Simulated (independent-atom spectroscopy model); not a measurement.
# Na₃VH₆O₇: calculated X-ray and electron spectroscopy data

Density 2.388 g/cm³ (from a DFT-relaxed cell); formula mass 238 g/mol; mass fractions Na 29.0 %, V 21.4 %, H 2.5 %, O 47.1 %.

**Photoelectron survey.** Simulated survey. Each area is atoms × Dirac-Hartree-Slater cross section × dipole angular factor (unpolarised light) × TPP-2M mean free path, with flat transmission and tabulated elemental binding energies, so there are no chemical shifts. The TPP-2M gap parameter is set to 0, which shortens the paths if the solid is an insulator. Listed are full shells bound by more than 14 eV, with kinetic energy above 150 eV and area above 1 % of the strongest (a doublet is listed only if both partners pass the cuts on binding and kinetic energy, and then whole if its stronger partner passes 1 %); Auger lines and the 2s levels of N, O and F are left out, and shallow levels are bands in real solids.

Conditions: photon energy 1486.7 eV, 90° between source and analyser.

```
binding energy (eV)  assignment  relative intensity
               30.5       Na 2p                 3.1
               37.2        V 3p                 6.0
               63.5       Na 2s                 8.5
               66.3        V 3s                 3.6
              512.1     V 2p3/2                28.0
              519.8     V 2p1/2                14.3
              532.0        O 1s               100.0
              626.7        V 2s                16.3
             1070.8       Na 1s                69.5
```

**Electron mean free paths.** Calculated: TPP-2M for λ, Dirac partial waves of free atoms for elastic scattering, and the effective attenuation length L = λ(1 − 0.738 ω), ω being the single-scattering albedo. The TPP-2M gap parameter is set to 0, which shortens the paths if the solid is an insulator. Both formulas are extrapolated above 2 keV.

TPP-2M valence count per formula unit: 56; free-electron plasmon energy 21.6 eV.

```csv
energy (eV),inelastic λ (nm),elastic (nm),transport (nm),albedo,attenuation length (nm)
200,0.784,0.675,1.80,0.304,0.608
210,0.806,0.696,1.91,0.297,0.630
300,1.00,0.873,3.00,0.250,0.817
500,1.42,1.22,6.04,0.190,1.22
713,1.84,1.55,10.1,0.154,1.63
1400,3.10,2.54,28.6,0.098,2.88
3000,5.75,4.63,98.9,0.055,5.52
5000,8.81,7.13,235,0.036,8.57
```

**Photon attenuation.** Mixture-rule values, computed from tabulated elemental coefficients (Elam et al. 2002): photoabsorption, coherent and incoherent scattering.

```
hν (keV)  μ/ρ (cm²/g)  half-value layer (mm)  photo (%)  coherent (%)  incoherent (%)
    4.51        103.6                 0.0280       98.9           1.0             0.1
       5        77.04                 0.0377       98.6           1.3             0.1
      15        10.76                  0.270       96.2           2.5             1.3
    16.3        8.515                  0.341       95.5           2.9             1.7
      30        1.587                   1.83       84.0           6.2             9.8
      80       0.2325                   12.5       28.0           7.9            64.1
     100       0.1880                   15.4       17.2           6.5            76.3
     200       0.1274                   22.8        2.9           2.6            94.5
     293       0.1087                   26.7        1.1           1.4            97.5
     300       0.1077                   27.0        1.0           1.4            97.6
```

**Core-loss edges.** Simulated for a thin specimen: atoms × partial cross section (first Born approximation, Dirac-Hartree-Slater continuum), single scattering, no white lines or giant resonances. Listed are K, p, d and f edges from 35 to 3200 eV; where a pair is split by more than 0.35 of the window only the lower edge is given, and overlap of windows is ignored.

Conditions: 80 keV beam, collection semi-angle 20 mrad, window 100 eV.

| edge (eV) | assignment | relative intensity | cross section (b) |
| --- | --- | --- | --- |
| 37 | V M2,3 | 100.0 | 112000 |
| 512 | V L2,3 | 7.2 | 8030 |
| 532 | O K | 13.9 | 2230 |
| 1071 | Na K | 1.1 | 400 |
